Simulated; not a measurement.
Input of a run:

File input.yaml:

```yaml
crystal:
  lattice:
    - [4.70032975, 0.0, 0.0]
    - [0.0, 4.70032975, 0.0]
    - [0.0, 0.0, 4.70032975]
  atoms:
    - { symbol: Sn, position: [0.0, 0.5, 0.5] }
    - { symbol: Sn, position: [0.5, 0.0, 0.5] }
    - { symbol: Sn, position: [0.5, 0.5, 0.0] }
    - { symbol: "Y", position: [0.0, 0.0, 0.0] }
hamiltonian:
  xc: r2scan
  pseudopotentials: { kind: paw_fr }
magnetization:
  noncollinear: true
  spin_orbit: true
kpoints:
  mp_grid: { grid: [6, 6, 6] }
  band_path:
    path:
      - [[0.0, 0.0, 0.0], [0.0, 0.5, 0.0], [0.5, 0.5, 0.0], [0.0, 0.0, 0.0], [0.5, 0.5, 0.5], [0.0, 0.5, 0.0]]
      - [[0.5, 0.5, 0.0], [0.5, 0.5, 0.5]]
    npoints: 14
scf:
  occupations: { method: fermi_dirac, width: 0.05 }
  n_extra_bands: 10
output:
  forces: true
  stress: true
  eigenvalues: true
  fatbands: false
```

Potentials or basis: built-in PAW.

Command:

```sh
$ dft run input.yaml --threads 2 --pin off --max-ram 5632MiB --backend cpu --events-out ev --progress --plain --runs-dir out
```

(1) Predict the band gap on the k mesh.

(2) Estimate the pressure.

## Answers

(1) none (metal or under the smearing width).

(2) 0.0 GPa.

Caveat: the PAW data sets come from PBE, with cores solved anew for the run's functional, which leaves a small shift of forces and pressure.

Cost: the r2SCAN band structure with spin-orbit coupling behind this (4 atoms in its input) took 47 s of wall time on 2 threads of Intel Xeon 6975P-C (Granite Rapids), with a peak memory of 1.2 GiB. The host was shared, and the program was a development build.
